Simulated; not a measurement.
**CuPd under changes of volume**

One of the cells (13.140 Å³/atom); the others are scaled copies at fixed shape and fractional positions:

```xyz
2
Lattice="1.3455 0.7768 4.1906 -1.3455 0.7768 4.1906 0.0000 -1.5536 4.1906" Properties=species:S:1:pos:R:3 pbc="T T T"
Pd    0.0000    0.0000    6.2860
Cu    0.0000    0.0000    0.0000
```

The cell comes from a database or a generator and needn't be the stable form of this composition.

```yaml
Program: an electronic-structure code
Functional: PBE0
Potentials_or_basis: built-in PAW
Cutoff: "420 eV (not typed: the program's choice for these potentials)"
k_mesh: 6 × 6 × 6
Occupations: fermi-dirac, width 0.05 eV
Spin: no spin polarisation
```

```tsv
volume (Å³/atom)	energy over the lowest point (meV/atom)	pressure (GPa)
12.604	?	?
12.872	18.56	9.4
13.140	6.31	5.4
13.408	0.39	1.8
13.676	0.00	-1.3
```

What does the run at 12.604 Å³/atom give?

Energy over the lowest point 38.04 meV/atom; pressure 13.9 GPa.

Worked out: A Birch-Murnaghan fit of order 2 (a polynomial in V^(-2/3)) to the other rows has its minimum at 13.56 Å³/atom with B0 = V·E''(V) = 161 GPa at fixed shape and positions, which overstates the stiffness. It gives 37.64 meV/atom at 12.604 Å³/atom, against the run's 38.04, and -dE/dV = 13.6 GPa, against 13.9.

Energies are extrapolated to zero smearing.

Caveats: all runs use coarse meshes; the PAW data sets come from PBE, with cores solved anew for the run's functional, which leaves a small shift of forces and pressure; the thresholds are loose for stress.

Time and hardware: 5 timed runs behind this (PBE0 single point; inputs of 2 atoms) took 24 to 37 s of wall time each (median 26 s), on 2 threads of AMD EPYC 7R13 (Zen 3). Launch command: `dft run input.yaml --threads 2 --pin off --max-ram 5632MiB --backend cpu --events-out ev --progress --plain --runs-dir out`. The hosts were shared, and the program was a development build.
